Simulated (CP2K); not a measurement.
AlRh:

```
CELL_PARAMETERS angstrom
2.97732 0.00000 0.00000
0.00000 2.97732 0.00000
0.00000 0.00000 2.97732
ATOMIC_POSITIONS crystal
Rh 0.50000 0.50000 0.50000
Al 0.00000 0.00000 0.00000
```

The cell comes from a database or a generator and needn't be the stable form of this composition.

Program: CP2K 2026.2. Alike in all runs: task single point; level PBE; no spin polarisation; cell as given; k mesh 9 × 9 × 9; smearing fermi-dirac 0.05 eV. Hardware: 1 thread of Intel(R) Xeon(R) 6975P-C (Granite Rapids), on a shared host.

Order these runs on this cell by their wall time, lowest first.
A. potentials or basis POTENTIAL_UZH Rh GTH-PBE-q17, Al GTH-PBE-q3; ccGRB-D basis; ADDED_MOS [13]
B. potentials or basis GTH_POTENTIALS Rh GTH-PBE-q17, Al GTH-PBE-q3; SZV-MOLOPT-SR-GTH basis; ADDED_MOS [4]
C. potentials or basis POTENTIAL_UZH Rh GTH-PBE-q17, Al GTH-PBE-q3; TZV2P-MOLOPT-PBE-GTH basis; ADDED_MOS [13]

B (8.5 s), A (28 s), C (120 s).
